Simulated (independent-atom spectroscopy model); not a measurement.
## Microprobe k-ratios of Rh₂S₃

Material: Rh₂S₃, density 6.368 g/cm³ (from a DFT-relaxed cell). Simulated microprobe data: single-scattering Monte Carlo (8000 tracks, Dirac elastic cross sections, Joy-Luo stopping), k-ratios against notional pure-element standards, absorption on the way out, no fluorescence or Coster-Kronig feeding. H to Be give no line.

Beam 5 keV at normal incidence, take-off angle 52.5°.

```
 line  mass share (%)  k-ratio  k / mass fraction  escaping fraction  mean depth (nm)
Rh Lα            68.1    0.601               0.88               0.98               29
 S Kα            31.9    0.390               1.22               0.98               33
```

Run: 0.11 s of CPU time on 1 thread of Intel(R) Xeon(R) Processor @ 2.60GHz (shared host), peak memory 0.87 GiB. The time includes the standards where they had not yet been cached.
